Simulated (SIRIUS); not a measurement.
# Sr (Fm-3m) in SIRIUS: equation of state

How stiff is Sr in PBEsol, and what volume does it want? The cell is scaled to several volumes.

Program: SIRIUS 7.12.0. These are calculated values, not measurements. Logs are shortened: lines on timing, memory, paths and dates and some standing lists are left out, and cuts for length are marked. The log counts tension as positive stress, the text compression.

**1. The crystal as given**

Symmetry: Fm-3m, No. 225, cubic system. Conventional cell: a = 6.085 Å, b = 6.085 Å, c = 6.085 Å, α = 90.00°, β = 90.00°, γ = 90.00°. Around Sr (site symmetry m-3m) lie 12 Sr at 4.30 Å.

**2. Single point, PBEsol, 52.94 Å³/atom (volume scaled by 0.94)**

Input file sirius.json:

```json
{
  "control": {
    "processing_unit": "cpu",
    "verbosity": 2,
    "num_bands_to_print": 11,
    "print_forces": true,
    "print_stress": true
  },
  "parameters": {
    "electronic_structure_method": "pseudopotential",
    "xc_functionals": ["XC_GGA_X_PBE_SOL", "XC_GGA_C_PBE_SOL"],
    "gk_cutoff": 8.3,
    "pw_cutoff": 16.6,
    "ngridk": [8, 8, 8],
    "shiftk": [0, 0, 0],
    "smearing": "fermi_dirac",
    "smearing_width": 0.0018374661,
    "num_bands": 11,
    "num_mag_dims": 0,
    "num_dft_iter": 100,
    "energy_tol": 1e-08,
    "density_tol": 1e-06
  },
  "iterative_solver": {
    "type": "davidson",
    "min_tolerance": 1e-10
  },
  "mixer": {
    "type": "anderson",
    "beta": 0.7,
    "max_history": 8
  },
  "settings": {
    "tol_ne": 1e-10,
    "pseudo_grid_cutoff": 6.5
  },
  "unit_cell": {
    "lattice_vectors": [
      [0.0, 0.707106781187, 0.707106781187],
      [0.707106781187, 0.0, 0.707106781187],
      [0.707106781187, 0.707106781187, 0.0]
    ],
    "lattice_vectors_scale": 7.9646309617,
    "atom_coordinate_units": "lattice",
    "atom_types": ["Sr"],
    "atom_files": {
      "Sr": "Sr.json"
    },
    "atoms": {
      "Sr": [
        [0.0, 0.0, 0.0]
      ]
    }
  }
}
```

Potentials or basis: PseudoDojo 0.4.1 PBEsol standard (scalar relativistic).

Launch:

```sh
upf_to_json Sr.upf
OMP_NUM_THREADS=1 sirius.scf --input=sirius.json --output=out.json --task=0
```

What it wrote:

```text
[info] SIRIUS version : 7.12.0
[info] number of MPI ranks           : 1
[info] MPI grid                      : 1 1
[info] maximum number of OMP threads : 1
[fft] FFT context for density and potential
[fft] =====================================
[fft]   comm size                             : 1
[fft]   plane wave cutoff                     : 16.6
[fft]   grid size                             : 45 45 45   total : 91125
[fft]   grid limits                           : -22 22   -22 22   -22 22
[fft]   number of G-vectors within the cutoff : 13791
[fft]   local number of G-vectors             : 13791
[fft]   number of G-shells                    : 755
[fft] FFT context for coarse grid
[fft] =====================================
[fft]   comm size                             : 1
[fft]   plane wave cutoff                     : 16.6
[fft]   grid size                             : 45 45 45   total : 91125
[fft]   grid limits                           : -22 22   -22 22   -22 22
[fft]   number of G-vectors within the cutoff : 13791
[fft]   local number of G-vectors             : 13791
[fft]   number of G-shells                    : 755
[unit cell] lattice vectors
[unit cell]   a1 :       0.0000000000      5.6318445627      5.6318445627
[unit cell]   a2 :       5.6318445627      0.0000000000      5.6318445627
[unit cell]   a3 :       5.6318445627      5.6318445627      0.0000000000
[unit cell] reciprocal lattice vectors
[unit cell]   b1 :      -0.5578265910      0.5578265910      0.5578265910
[unit cell]   b2 :       0.5578265910     -0.5578265910      0.5578265910
[unit cell]   b3 :       0.5578265910      0.5578265910     -0.5578265910
[unit cell] unit cell volume :       357.25801046 [a.u.^3]
[unit cell] 1/sqrt(omega)    :         0.05290650
[unit cell] MT volume        :         0.00000000 ( 0.00%)
[unit cell] IT volume        :       357.25801046 (100.00%)
[unit cell] number of atom types : 1
[unit cell] type id : 0 symbol : Sr mt_radius :  18.330000 num_atoms : 1
[unit cell] total number of atoms : 1
[unit cell] number of symmetry classes : 1
[unit cell] number of PAW atoms : 0
[unit cell] atom id  type id  class id             position                      vector_field
[unit cell] ------------------------------------------------------------------------------------------
[unit cell]      0        0        0      0.00000   0.00000   0.00000      0.00000   0.00000   0.00000
[unit cell] atom id         position (Cartesian, a.u.)
[unit cell] ---------------------------------------------
[unit cell]      0       0.000000    0.000000    0.000000
[unit cell] class id : 0 atom id : 0
[unit cell] minimum bond length:     7.964631
[unit cell] total number of pseudo wave-functions: 5
[sym] space group number   : 225
[sym] international symbol : Fm-3m
[sym] Hall symbol          : -F 4 2 3
[sym] space group transformation matrix :
[sym]   0.0000  0.5000  0.5000
[sym]   0.5000  0.0000  0.5000
[sym]   0.5000  0.5000  0.0000
[sym] space group origin shift :
[sym]   0.0000  0.0000  0.0000
[sym] number of space group operations  : 48
[sym] number of magnetic group operations : 48
[sym] metric tensor error: 0.0000e+00
[sym] rotation matrix error: 0.0000e+00
[sym] symmetry operations
[... list of symmetry operations ...]
[... 169 lines left out ...]
[find] Total energy                   :     -34.19980487 (Ha),     -68.39960974 (Ry)
[find] Free energy (E-TS)             :     -34.20005979 (Ha),     -68.40011958 (Ry)
[find] band gap (eV)                  :       0.00000000
[find] Efermi                         :       0.19459907
[find] iteration : 2, RMS (target) : 2.1007e-03 (1.0000e-06) , energy difference (target) : -1.7719e-04 (1.0000e-08)
[find] | SCF iteration   3 out of 100|
[diagonalize] iterative solver tolerance (occupied, empty): 0.000210071 0.000210071
[diagonalize] average number of iterations: 2
[find] Total energy                   :     -34.19985550 (Ha),     -68.39971100 (Ry)
[find] Free energy (E-TS)             :     -34.20011018 (Ha),     -68.40022037 (Ry)
[find] band gap (eV)                  :       0.00000000
[find] Efermi                         :       0.19470636
[find] iteration : 3, RMS (target) : 2.6332e-04 (1.0000e-06) , energy difference (target) : -5.0629e-05 (1.0000e-08)
[find] | SCF iteration   4 out of 100|
[diagonalize] iterative solver tolerance (occupied, empty): 2.63322e-05 2.63322e-05
[diagonalize] average number of iterations: 5.48276
[find] Total energy                   :     -34.19987006 (Ha),     -68.39974012 (Ry)
[... 108 lines left out ...]
[find] | SCF iteration  18 out of 100|
[diagonalize] iterative solver tolerance (occupied, empty): 1.60719e-09 1.60719e-09
[diagonalize] average number of iterations: 1.68966
[find] Total energy                   :     -34.19987649 (Ha),     -68.39975299 (Ry)
[find] Free energy (E-TS)             :     -34.20013108 (Ha),     -68.40026215 (Ry)
[find] band gap (eV)                  :       0.00000000
[find] Efermi                         :       0.19471716
[find] iteration : 18, RMS (target) : 1.6917e-06 (1.0000e-06) , energy difference (target) : -9.9377e-10 (1.0000e-08)
[find] bands are converged : true
[find] iterative solver converged : false
[find] +------------------------------+
[find] | SCF iteration  19 out of 100|
[find] +------------------------------+
[diagonalize] iterative solver tolerance (occupied, empty): 8.03594e-10 8.03594e-10
[diagonalize] average number of iterations: 1.37931
[diagonalize] Lowest band energies
[diagonalize] ik:    0   -1.144722   -0.479182   -0.479182   -0.479182    0.058567    0.282637    0.282637    0.282637    0.339154    0.339154    0.457022
[diagonalize] ik:    1   -1.144631   -0.480443   -0.479350   -0.479350    0.068079    0.268715    0.286713    0.286713    0.333927    0.333927    0.478577
[diagonalize] ik:    2   -1.144412   -0.483433   -0.479753   -0.479753    0.094362    0.241833    0.288428    0.288428    0.336922    0.336922    0.449151
[diagonalize] ik:    3   -1.144193   -0.486353   -0.480155   -0.480155    0.129753    0.215723    0.280665    0.280665    0.361713    0.361713    0.420298
[diagonalize] ik:    4   -1.144102   -0.487543   -0.480320   -0.480320    0.152689    0.199433    0.276661    0.276661    0.379486    0.379486    0.409745
[diagonalize] ...
[diagonalize] ik:   24   -1.144001   -0.485801   -0.482453   -0.481602    0.159280    0.215902    0.235962    0.319526    0.347513    0.389855    0.413482
[diagonalize] ik:   25   -1.143928   -0.485620   -0.483682   -0.481792    0.188395    0.206942    0.228083    0.301197    0.360454    0.392348    0.399685
[diagonalize] ik:   26   -1.143958   -0.485176   -0.484076   -0.481364    0.182607    0.216730    0.221080    0.300095    0.357595    0.368099    0.433448
[diagonalize] ik:   27   -1.143898   -0.486344   -0.482933   -0.482260    0.180980    0.209763    0.230632    0.319013    0.391359    0.397346    0.398889
[diagonalize] ik:   28   -1.143897   -0.484648   -0.484648   -0.482304    0.197002    0.218923    0.218923    0.280157    0.391464    0.400033    0.403952
[find] Charges and magnetic moments
[find] --------------------------------------------------------------------------------
[find] total charge          : 10.000000
[find] Energy
[find] --------------------------------------------------------------------------------
[find] valence_eval_sum               :      -4.88646279
[find] <rho|V^{XC}>                   :      -6.08050453
[find] <rho|E^{XC}>                   :      -8.25103344
[find] <mag|B^{XC}>                   :       0.00000000
[find] <rho|V^{H}>                    :      13.58097191
[find] one-electron contribution      :     -12.38693017 (Ha),     -24.77386033 (Ry)
[find] hartree contribution           :       6.79048595
[find] xc contribution                :      -8.25103344
[find] ewald contribution             :     -20.35239975
[find] PAW contribution               :       0.00000000
[find] smearing (-TS)                 :      -0.00025458
[find] SCF correction                 :       0.00000090
[find] Total energy                   :     -34.19987649 (Ha),     -68.39975299 (Ry)
[find] Free energy (E-TS)             :     -34.20013108 (Ha),     -68.40026215 (Ry)
[find] band gap (eV)                  :       0.00000000
[find] Efermi                         :       0.19471700
[find] iteration : 19, RMS (target) : 4.8259e-07 (1.0000e-06) , energy difference (target) : 2.9294e-10 (1.0000e-08)
[find] bands are converged : true
[find] iterative solver converged : false
[find] converged after 20 SCF iterations!
[find] Charges and magnetic moments
[find] --------------------------------------------------------------------------------
[find] total charge          : 10.000000
[find] Energy
[find] --------------------------------------------------------------------------------
[find] valence_eval_sum               :      -4.88646279
[find] <rho|V^{XC}>                   :      -6.08050453
[find] <rho|E^{XC}>                   :      -8.25103344
[find] <mag|B^{XC}>                   :       0.00000000
[find] <rho|V^{H}>                    :      13.58097191
[find] one-electron contribution      :     -12.38693017 (Ha),     -24.77386033 (Ry)
[find] hartree contribution           :       6.79048595
[find] xc contribution                :      -8.25103344
[find] ewald contribution             :     -20.35239975
[find] PAW contribution               :       0.00000000
[find] smearing (-TS)                 :      -0.00025458
[find] SCF correction                 :       0.00000090
[find] Total energy                   :     -34.19987649 (Ha),     -68.39975299 (Ry)
[find] Free energy (E-TS)             :     -34.20013108 (Ha),     -68.40026215 (Ry)
[find] band gap (eV)                  :       0.00000000
[find] Efermi                         :       0.19471700
[ground_state] === stress tensor components [kbar] ===
[ground_state] === stress_kin ===
[ground_state] -4988.325498    0.000000    0.000000
[ground_state]     0.000000-4988.325498   -0.000000
[ground_state]     0.000000   -0.000000-4988.325498
[ground_state] === stress_har ===
[ground_state] -1864.040014    0.000000   -0.000000
[ground_state]     0.000000-1864.040014    0.000000
[ground_state]    -0.000000    0.000000-1864.040014
[ground_state] === stress_ewald ===
[ground_state]  5586.888445    0.000000   -0.000000
[ground_state]     0.000000 5586.888445    0.000000
[ground_state]    -0.000000    0.000000 5586.888445
[ground_state] === stress_vloc ===
[ground_state]  5649.655973    0.000000    0.000000
[ground_state]     0.000000 5649.655973    0.000000
[ground_state]     0.000000    0.000000 5649.655973
[ground_state] === stress_xc ===
[ground_state] -1755.775510    0.000000    0.000000
[ground_state]     0.000000-1755.775510   -0.000000
[ground_state]     0.000000   -0.000000-1755.775510
[ground_state] === stress_core ===
[ground_state]  3400.103311    0.000000    0.000000
[ground_state]     0.000000 3400.103311    0.000000
[ground_state]     0.000000    0.000000 3400.103311
[ground_state] === stress_nonloc ===
[ground_state] -6025.905493    0.000000   -0.000000
[ground_state]     0.000000-6025.905493    0.000000
[ground_state]    -0.000000    0.000000-6025.905493
[ground_state] === stress_us_nl ===
[ground_state] -6025.905493    0.000000   -0.000000
[ground_state]     0.000000-6025.905493    0.000000
[ground_state]    -0.000000    0.000000-6025.905493
[ground_state] === stress_total ===
[ground_state]     2.601215    0.000000   -0.000000
[ground_state]     0.000000    2.601215   -0.000000
[ground_state]    -0.000000   -0.000000    2.601215
[ground_state] ==== total Forces in Ha/bohr =====
[ground_state] atom:    0, force:       0.0000000      0.0000000      0.0000000
[ground_state] ==== ultrasoft contribution from Qij =====
[ground_state] atom:    0, force:       0.0000000      0.0000000      0.0000000
[ground_state] ==== non-local contribution from Beta-projector =====
[ground_state] atom:    0, force:       0.0000000      0.0000000      0.0000000
[ground_state] ==== contribution from local potential =====
[ground_state] atom:    0, force:       0.0000000      0.0000000      0.0000000
[ground_state] ==== contribution from core density =====
[ground_state] atom:    0, force:       0.0000000      0.0000000      0.0000000
[ground_state] ==== Ewald forces from ions =====
[ground_state] atom:    0, force:       0.0000000      0.0000000      0.0000000
[~DFT_ground_state] local op. applied: 14138
[~DFT_ground_state] evp. work count: 5252.39
[~DFT_ground_state] number of iterative solver steps: 1319
```

Wall time 45 s (1 thread of AMD EPYC 7R43 (Zen 3), shared host); peak memory 0.22 GiB.

Results:

- Free energy: -930.6330 eV
- Pressure: -0.3 GPa
- Band gap on the k mesh: none (metal or under the smearing width)

**3. Single point, PBEsol, 54.07 Å³/atom (volume scaled by 0.96)**

sirius.json: that of step 2 with these lines changed.

```diff
@@ -42,3 +42,3 @@
     ],
-    "lattice_vectors_scale": 7.9646309617,
+    "lattice_vectors_scale": 8.0207217599,
     "atom_coordinate_units": "lattice",
```

Potentials or basis: PseudoDojo 0.4.1 PBEsol standard (scalar relativistic).

Launch:

```sh
upf_to_json Sr.upf
OMP_NUM_THREADS=1 sirius.scf --input=sirius.json --output=out.json --task=0
```

Wall time 37 s (1 thread of AMD EPYC 7R43 (Zen 3), shared host); peak memory 0.23 GiB.

Results (log left out):

- Free energy: -930.6303 eV
- Pressure: -0.5 GPa
- Band gap on the k mesh: none (metal or under the smearing width)

**4. Single point, PBEsol, 55.19 Å³/atom (volume scaled by 0.98)**

sirius.json: that of step 3 with these lines changed.

```diff
@@ -42,3 +42,3 @@
     ],
-    "lattice_vectors_scale": 8.0207217599,
+    "lattice_vectors_scale": 8.0760388306,
     "atom_coordinate_units": "lattice",
```

Launch:

```sh
upf_to_json Sr.upf
OMP_NUM_THREADS=1 sirius.scf --input=sirius.json --output=out.json --task=0
```

Wall time 42 s (1 thread of AMD EPYC 7R43 (Zen 3), shared host); peak memory 0.23 GiB.

Results (log left out):

| Property | Result |
| --- | --- |
| Free energy | -930.6261 eV |
| Pressure | -0.7 GPa |
| Band gap on the k mesh | none (metal or under the smearing width) |

**5. Single point, PBEsol, 57.45 Å³/atom (volume scaled by 1.02)**

sirius.json: that of step 4 with these lines changed.

```diff
@@ -42,3 +42,3 @@
     ],
-    "lattice_vectors_scale": 8.0760388306,
+    "lattice_vectors_scale": 8.1844549731,
     "atom_coordinate_units": "lattice",
```

Launch:

```sh
upf_to_json Sr.upf
OMP_NUM_THREADS=1 sirius.scf --input=sirius.json --output=out.json --task=0
```

Wall time 34 s (1 thread of AMD EPYC 7R43 (Zen 3), shared host); peak memory 0.23 GiB.

Results (log left out):

```yaml
Free_energy: -930.6135 eV
Pressure: -1.1 GPa
Band_gap_on_the_k_mesh: none (metal or under the smearing width)
```

**6. Single point, PBEsol, 58.57 Å³/atom (volume scaled by 1.04)**

sirius.json: that of step 5 with these lines changed.

```diff
@@ -42,3 +42,3 @@
     ],
-    "lattice_vectors_scale": 8.1844549731,
+    "lattice_vectors_scale": 8.2376022739,
     "atom_coordinate_units": "lattice",
```

Potentials or basis: PseudoDojo 0.4.1 PBEsol standard (scalar relativistic).

Launch:

```sh
upf_to_json Sr.upf
OMP_NUM_THREADS=1 sirius.scf --input=sirius.json --output=out.json --task=0
```

It took 37 s on 1 thread of AMD EPYC 7R43 (Zen 3), shared host; peak memory 0.23 GiB.

Results (log left out):

```
Free energy            : -930.6054 eV
Pressure               : -1.2 GPa
Band gap on the k mesh : none (metal or under the smearing width)
```

**7. Single point, PBEsol, 59.70 Å³/atom (volume scaled by 1.06)**

sirius.json: that of step 6 with these lines changed.

```diff
@@ -42,3 +42,3 @@
     ],
-    "lattice_vectors_scale": 8.2376022739,
+    "lattice_vectors_scale": 8.2900724929,
     "atom_coordinate_units": "lattice",
```

Launch:

```sh
upf_to_json Sr.upf
OMP_NUM_THREADS=1 sirius.scf --input=sirius.json --output=out.json --task=0
```

Run time: 38 s. Hardware: 1 thread of AMD EPYC 7R43 (Zen 3), shared host; peak memory 0.25 GiB.

The run converged. Its results:

```
Free energy            : -930.5962 eV
Pressure               : -1.4 GPa
Band gap on the k mesh : none (metal or under the smearing width)
```

**8. Equation of state, PBEsol**

Potentials or basis: PseudoDojo 0.4.1 PBEsol standard (scalar relativistic).

This step only gathers the single runs of the series.

Results:

```yaml
Equilibrium_volume: "51.83 Å³/atom (rough: see the caveat)"
Bulk_modulus: 12.5 GPa (rough)
```

Energy against volume, from the lowest point:
```tsv
volume (Å³/atom)	energy (meV/atom)
52.940	0.00
54.067	2.64
55.193	6.85
56.319	12.50
57.446	19.45
58.572	27.58
59.698	36.79
```

Caveat: the minimum lies near or beyond the end of the volumes run.
